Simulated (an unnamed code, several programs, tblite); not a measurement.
Energy against volume for LuCuS2 (P3m1) from a database of computed structures, at fixed shape and fractional coordinates, computed by several methods (PBE and r2SCAN, where shown, with plane waves in the unnamed code); the cell shown is that of r2SCAN. With free coordinates or axes held, a curve is too stiff, and on another method's shape its minimum isn't the method's own volume. The symmetry is P3m1 (No. 156, trigonal); a = 3.839 Å, c = 6.069 Å in the conventional setting, 19.37 Å³ an atom. Lu has 6 S at 2.62–2.75 Å; Cu has 4 S at 2.28–2.35 Å; S has 1 Cu at 2.28 Å and 3 Lu at 2.62 Å; S has 3 Cu at 2.35 Å and 3 Lu at 2.75 Å. No spin polarisation and no zero-point or thermal motion. Energies count from each curve's lowest point; fits are third-order Birch-Murnaghan.

```
Lu Cu S
1.0
     3.83921    0.00000    0.00000
    -1.91960    3.32485    0.00000
     0.00000    0.00000    6.06938
Lu Cu S
1 1 2
Direct
  0.33333 0.66667 0.00326
  0.66667 0.33333 0.39670
  0.66667 0.33333 0.77279
  0.00000 0.00000 0.27025
```

PBE, on the shape of its own relaxed cell:
```csv
V (Å³/atom),E (meV/atom)
18.533,20.88
19.124,4.98
19.716,0.00
20.307,4.32
20.899,16.58
```
V₀ = 19.72 Å³ an atom and B₀ = 84 GPa.

light PBE (260 eV and a coarse mesh), on the shape of the cell shown:
```tsv
V (Å³/atom)	E (meV/atom)
17.819	83.83
18.594	41.94
19.369	17.32
20.143	0.00
20.918	33.30
21.693	38.56
```
The points scatter about the fit by more than 0.3 meV an atom, since at so low a cutoff the number of plane waves jumps with the volume, so no fit is quoted.

Q: GFN1-xTB (tblite), on the shape of the cell shown, as a cluster of 72 atoms at the zone centre, gives

| V (Å³/atom) | E (meV/atom) |
| --- | --- |
| 17.044 | 257.49 |
| 18.206 | 127.58 |
| 19.369 | 46.61 |
| 20.531 | 6.68 |
| 21.693 | 0.00 |

This method gives a far smaller gap than DFT, or none.
What equilibrium volume and bulk modulus follow?

A: V₀ = 21.36 Å³ an atom and B₀ = 74 GPa. The lowest point lies at an end of the range, so the fit is barely bracketed.

Q: r2SCAN, on the shape of its own relaxed cell, gives
```tsv
V (Å³/atom)	E (meV/atom)
18.206	22.28
18.788	5.30
19.369	0.00
19.950	4.65
20.531	17.83
```
What equilibrium volume and bulk modulus follow?

A: V₀ = 19.37 Å³ an atom and B₀ = 91 GPa.

Spin-orbit coupling is left out.

Wall time of the runs, where recorded: PBE single point in the unnamed code (11 runs, 4 atoms), 1.3 to 4 s each on 2 threads; r2SCAN single point in the unnamed code (5 runs, 4 atoms), 8.7 to 10 s each on 2 threads. They ran on Arm Neoverse V1. The times give a sense of scale, and aren't a controlled comparison. The hosts were shared, and the unnamed code was a development build.
